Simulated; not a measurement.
RbFe2As2:

```
CELL_PARAMETERS angstrom
-1.81906 1.81906 7.71132
1.81906 -1.81906 7.71132
1.81906 1.81906 -7.71132
ATOMIC_POSITIONS crystal
Rb 0.00000 0.00000 0.00000
As 0.65047 0.65047 0.00000
As 0.34953 0.34953 0.00000
Fe 0.25000 0.75000 0.50000
Fe 0.75000 0.25000 0.50000
```

The cell is a database's computed one.

Program: an electronic-structure code. Alike in all runs: task single point; level PBE; potentials or basis built-in PAW; cell as given; cutoff (eV) 420; smearing fermi-dirac 0.05 eV. Hardware: 2 threads of Intel(R) Xeon(R) Platinum 8259CL CPU @ 2.50GHz (Skylake/Cascade Lake), on a shared host.

Order these runs on this cell by their wall time, lowest first.
A. spin off; k mesh 10 × 10 × 10
B. spin collinear, ferromagnetic start; k mesh 10 × 10 × 10
C. spin non-collinear, random start; k mesh 7 × 7 × 7

A (14 s), B (64 s), C (150 s).

Caveats: the starting moments weren't kept (some runs).
